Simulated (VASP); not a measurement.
Runs of VASP 6.6.1 on Si. The structure is hexagonal, space group P6/mmm (No. 191). Conventional cell: a = 2.621 Å, b = 2.621 Å, c = 2.466 Å, α = 90.00°, β = 90.00°, γ = 120.00°. Around Si (site symmetry 6/mmm) lie 8 Si at 2.47 to 2.62 Å. This isn't the form of Si at room conditions, which is diamond.

| task | level | potentials or basis | cell | k mesh | cutoff (eV) | smearing | optimiser | grid for exact exchange (PRECFOCK) | exchange at q = 0 | mesh quality | gap on the mesh (eV) | pressure (GPa) |
| --- | --- | --- | --- | --- | --- | --- | --- | --- | --- | --- | --- | --- |
| single point | PBEsol | VASP PAW PBE potentials, release 64 (Si) | as given | 12 × 12 × 11 | 520 | gaussian 0.05 eV | - | - | - | not flagged | none | (a) |
| relaxation of cell and atoms | PBEsol | VASP PAW PBE potentials, release 64 (Si) | relaxed | 12 × 12 × 11 | 600 | gaussian 0.05 eV | LBFGS | - | - | not flagged | none | 0.0 |
| single point | r2SCAN50 | VASP PAW PBE potentials, release 54 (Si) | as given | 6 × 6 × 6 | 500 | gaussian 0.01 eV | - | Fast | truncated | coarse | none | -1.2 |
| density of states | RPBE+D4 | VASP PAW PBE potentials, release 54 (Si) | cell strained at random at fixed volume | 11 × 12 × 11 | 520 | fermi-dirac 0.05 eV | - | - | - | not flagged | none | -5.1 |

Alike in all rows: no spin polarisation.

Problem. Estimate the missing entries.

Solution. (a) 0.7.

Caveats: some runs use coarse meshes; the PAW data sets were made with another functional, which shifts forces and pressure a little; pairwise dispersion overbinds metals, which lowers pressure and volume (some runs).

A gap of «none» marks a metal or a gap under the smearing width.

Runs at the PBE level aren't shown here.

Run times: 4 timed runs behind this needed 4.2 to 93 s of wall time each, on one MPI rank of AMD EPYC 7R13 (Zen 3). Among them: PBEsol single point, 4.2 s; PBEsol cell relaxation, 30 s; r2SCAN50 single point, 93 s. Launch command of the longest: `mpirun -np 1 vasp_std > vasp.out`. The times give a sense of scale, and aren't a controlled comparison. The hosts were shared with other jobs.
